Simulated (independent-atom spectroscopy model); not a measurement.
Data sheet for NaCuSe from an independent-atom model

Density 4.794 g/cm³ (from a cell in the Crystallography Open Database); formula mass 166 g/mol; mass fractions Na 13.9 %, Cu 38.4 %, Se 47.7 %.

**Ion backscattering.** Simulated ion backscattering from a thin film (Rutherford cross sections with L'Ecuyer screening, mean atomic weights, no energy loss or resonances); ideal resolution, and atoms about as light as the ion give no peak.

Conditions: 0.1 MeV ¹H ions, scattering angle 150°.

| energy (keV) | assignment | relative intensity | kinematic factor | cross section (b/sr) |
| --- | --- | --- | --- | --- |
| 84.9 | Na | 10.9 | 0.8491 | 17.7 |
| 94.3 | Cu | 73.5 | 0.9426 | 120 |
| 95.4 | Se | 100.0 | 0.9535 | 163 |

**Neutron scattering length density.** Computed from tabulated neutron scattering lengths and cross sections; absorption goes as the wavelength, and magnetic scattering is left out.

Wavelength 1.798 Å.

```
Scattering length density                                : 3.37 × 10⁻⁶ Å⁻²
Critical q                                               : 0.0130 Å⁻¹
Absorption coefficient                                   : 0.279 cm⁻¹
Incoherent coefficient                                   : 0.0434 cm⁻¹
N × coherent cross section (no crystal structure)        : 0.299 cm⁻¹
1/e length, absorption and incoherent                    : 31.0 mm
X-ray scattering length density at Cu Kα (rₑNΣf₁, Henke) : 35.1 × 10⁻⁶ Å⁻²
```
